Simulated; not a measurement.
# Random displacements in Nb2O5

Theory: DFT PBEsol, scalar-relativistic, plane waves, PAW. Settings: plane waves to 420 eV, k-mesh 8×8×8 (Γ-centred), Gaussian smearing 0.05 eV. No spin polarisation. Energies are free energies at this smearing, counted from the undisturbed cell; pressure is positive in compression.

The undisturbed cell (relaxed at this level; it needn't be the usual structure):

```
Nb O
1.0
     6.43409   -1.91020    0.01018
     6.43409    1.91020    0.01018
    -0.05191    0.00000    3.95799
Nb O
2 5
Direct
  0.85338 0.85338 0.93762
  0.14662 0.14662 0.06238
  0.85114 0.85114 0.48675
  0.14886 0.14886 0.51325
  0.00000 0.00000 0.00000
  0.68485 0.68485 0.00376
  0.31515 0.31515 0.99624
```

The atoms are displaced (Å, in the unstrained cell):

```csv
atom,ux,uy,uz
Nb1,-0.144,-0.004,-0.032
Nb2,0.023,0.046,-0.027
O3,0.167,-0.246,-0.148
O4,-0.018,0.072,0.120
O5,-0.099,0.075,0.048
O6,-0.042,-0.003,-0.002
O7,0.111,0.060,0.041
```

The cell is not strained.

(1) What are the energy change, the stress and the forces?

## Answers

(1) ΔE = 191.9 meV/atom; stress (xx, yy, zz, yz, xz, xy; compression positive) (-11.23, 9.83, -16.38, -0.89, -1.88, 2.22) GPa; gap on the mesh 0.89 eV.
```
atom Fx (eV/Å) Fy Fz
 Nb1       4.37   0.42  -1.65
 Nb2      -4.06  -0.38   0.88
  O3      -1.61   1.29   2.87
  O4       0.46  -0.37  -1.61
  O5       2.49   0.08  -0.34
  O6       0.39   1.08   0.25
  O7      -2.04  -2.13  -0.40
```

Cost: 1 run of about 2 core-minutes, on Intel Xeon Processor @ 2.70GHz (shared hosts).